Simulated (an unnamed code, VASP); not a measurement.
This is a calculation of FeO (Wuestite) for the unnamed code.

File input.yaml:

```yaml
crystal:
  lattice:
    - [0.0, 2.1554, 2.1554]
    - [2.1554, 0.0, 2.1554]
    - [2.1554, 2.1554, 0.0]
  atoms:
    - { symbol: Fe, position: [0.010502, -0.000227, 0.021058], spin: 3.0 }
    - { symbol: O, position: [0.514065, 0.512988, 0.490605] }
hamiltonian:
  xc: pbesol
  pseudopotentials: { kind: paw }
magnetization:
  spin_polarized: true
kpoints:
  mp_grid: { grid: [11, 11, 11] }
scf:
  occupations: { method: fermi_dirac, width: 0.05 }
output:
  forces: true
  stress: true
  eigenvalues: true
```

Potentials or basis: unnamed-code PAW.

Run with:

```bash
$ dft run input.yaml --threads 1 --pin off --max-ram 3584MiB --backend cpu --events-out ev --progress --plain --runs-dir out
```

Question: Translate it to VASP 6.6.1. Potentials there: VASP PAW PBE potentials, release 64 (Fe, O).

Answer: As run (the cutoff follows the program's own potentials):

Contents of INCAR:

```
PREC     = Accurate       # precision mode
ENCUT    = 520            # plane-wave cutoff, eV
EDIFF    = 1E-7           # SCF threshold, eV
ISMEAR   = -1             # smearing method
SIGMA    = 0.05           # smearing width, eV
LREAL    = False          # projectors in reciprocal space
LASPH    = True           # aspherical terms in the spheres
NELM     = 120            # most SCF steps
ALGO     = Normal         # electronic algorithm
ISIF     = 2              # what is computed and relaxed
LWAVE    = False          # write WAVECAR
LCHARG   = False          # write CHGCAR
ISPIN    = 2              # spin polarisation
MAGMOM   = 3 0            # initial moments
LORBIT   = 11             # projections on sites
LMAXMIX  = 4              # l up to which the mixer works
GGA      = PS             # functional
NBANDS   = 18             # bands
```

Contents of KPOINTS:

```
regular mesh
0
Gamma
  11 11 11
```

The input POSCAR:

```
FeO
1.0
    0.0000000000      2.1554000000      2.1554000000
    2.1554000000      0.0000000000      2.1554000000
    2.1554000000      2.1554000000      0.0000000000
Fe O
1 1
Direct
    0.0105020000     -0.0002270000      0.0210580000
    0.5140650000      0.5129880000      0.4906050000
```

Potentials or basis: VASP PAW PBE potentials, release 64 (Fe, O).

Launch:

```bash
$ cat potpaw_PBE.64/Fe/POTCAR potpaw_PBE.64/O/POTCAR > POTCAR
$ mpirun -np 1 vasp_std > vasp.out
```

Both were run:

|  | VASP | unnamed code | unnamed code less VASP |
| --- | --- | --- | --- |
| gap on the k mesh at the Fermi level (eV) | none | none | - |
| pressure (GPa) | -7.7 | -8.1 | -0.31 |
| largest component of the traceless stress (GPa) | 0.37 | 0.36 | -0.010 |
| rms of the force components (eV/Å) | 0.111 | 0.105 | -0.0061 |
| net moment per atom (μB) | 2.00 | 2.00 | 0.000 |
| size of the moment on the site where the two differ most (μB) | 3.61 | 3.40 | -0.204 |

Site moments also hang on the region over which each program counts them. Atom by atom the forces differ by 0.006 eV/Å (rms over components). A gap of «none» marks a metal or a gap that the smearing closes. The two sets of potentials don't hold the same shells in valence.

Caveats: a cell with one magnetic atom can't hold antiferromagnetic order, which such compounds often take; semilocal functionals often make such compounds metallic where correlation or magnetic order opens a gap, which also shifts bond lengths; the PAW data sets were made with another functional, which shifts forces and pressure a little (VASP); the pressure holds a Pulay correction of +0.7 GPa for the finite cutoff (unnamed code); the PAW data sets come from PBE, with cores solved anew for the run's functional, which leaves a small shift of forces and pressure (unnamed code).

Cost of the runs:

- unnamed code: 56 s of wall time on 1 thread of an Intel Xeon at 2.3 GHz, started by `dft run input.yaml --threads 1 --pin off --max-ram 3584MiB --backend cpu --events-out ev --progress --plain --runs-dir out`.

Each run was timed once on a host shared with other jobs, which can slow it. A run may also have computed things that aren't shown. The unnamed code was a development build. These times show the scale of the cost.
